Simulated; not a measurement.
A run of the program is set up as follows.

Contents of input.yaml:

```yaml
crystal:
  lattice:
    - [2.877, 0.0, 0.0]
    - [0.0, 2.877, 0.0]
    - [0.0, 0.0, 3.585]
  atoms:
    - { symbol: Pd, position: [0.5, 0.5, 0.5] }
    - { symbol: Mn, position: [0.0, 0.0, 0.0], spin: 4.0 }
hamiltonian:
  xc: pbe
  pseudopotentials: { kind: paw }
magnetization:
  spin_polarized: true
kpoints:
  mp_grid: { grid: [9, 9, 8] }
scf:
  occupations: { method: gaussian, width: 0.026 }
output:
  forces: true
  stress: true
  eigenvalues: true
```

Potentials or basis: built-in PAW.

Command:

```console
$ dft run input.yaml --threads 2 --pin off --max-ram 5632MiB --backend cpu --events-out ev --progress --plain --runs-dir out
```

Question: Estimate the net moment.

Answer: 4.36 μB per cell.

Question: Predict the site moments.

Answer: Pd +0.35; Mn +3.91 μB.

Question: Predict the band gap on the k mesh.

Answer: None (metal or under the smearing width).

Stress tensor (GPa, compression positive):
```
 4.66  0.00  0.00
 0.00  4.66  0.00
 0.00  0.00 -0.28
```

Cost: the PBE single point behind this (2 atoms in its input) took 2.4 s (wall time) on 2 threads of Intel Xeon 6975P-C (Granite Rapids), with a peak memory of 0.42 GiB. The host was shared, and the program was a development build.
